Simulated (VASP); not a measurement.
Crystal: LiHPd.

```
CELL_PARAMETERS angstrom
2.77947 0.00000 0.00000
0.00000 2.77947 0.00000
0.00000 0.00000 3.90432
ATOMIC_POSITIONS crystal
Pd 0.00000 0.00000 0.00000
Li 0.50000 0.50000 0.50000
H 0.50000 0.50000 0.00000
```

The cell comes from a database or a generator and needn't be the stable form of this composition.

- Program: VASP 6.6.1
- Task: single point
- Functional: PBEsol
- Potentials or basis: VASP PAW PBE potentials, release 64 (Pd, Li_sv, H_s)
- Cutoff: 900 eV
- k mesh: 17 × 17 × 12
- Occupations: methfessel-paxton, width 0.1 eV
- Spin: no spin polarisation

On this cell: pressure -1.8 GPa; largest force under 0.003 eV/Å; band gap on the k mesh none (metal or under the smearing width).

The same run follows on a disturbed copy (grid = ENCUT=900 k=17x17x12 ISMEAR=1 SIGMA=0.1 PREC=Accurate EDIFF=1e-08 LREAL=False ADDGRID=False LASPH=True; atoms moved at random, drawn with an rms of 0.1 Å):

```
CELL_PARAMETERS angstrom
2.77947 0.00000 0.00000
0.00000 2.77947 0.00000
0.00000 0.00000 3.90432
ATOMIC_POSITIONS crystal
Pd 0.96944 0.00541 0.04777
Li 0.47559 0.48511 0.50680
H 0.46229 0.50211 0.99686
```

**Question.** What does the disturbed cell give?

**Answer.** The energy (extrapolated to zero smearing) moves by +20.4 meV/atom; pressure -1.5 GPa; largest force 0.655 eV/Å; band gap on the k mesh none (metal or under the smearing width).

Forces in eV/Å, atoms in the order of the input:
```
Pd   0.010 -0.084 -0.650
Li  -0.022  0.076  0.266
H    0.012  0.008  0.383
```

Stress tensor (GPa, compression positive):
```
-2.59 -0.01 -0.15
-0.01 -2.63  0.34
-0.15  0.34  0.81
```

Caveats: the PAW data sets were made with another functional, which shifts forces and pressure a little.

Cost: of two timed runs behind this (PBEsol single point; inputs of 3 atoms), the shorter needed 4.2 min of wall time and the longer 18 min, on one MPI rank of AMD EPYC 7R43 (Zen 3). Launch command: `mpirun -np 1 vasp_std > vasp.out`. The hosts were shared with other jobs, which can slow a run.
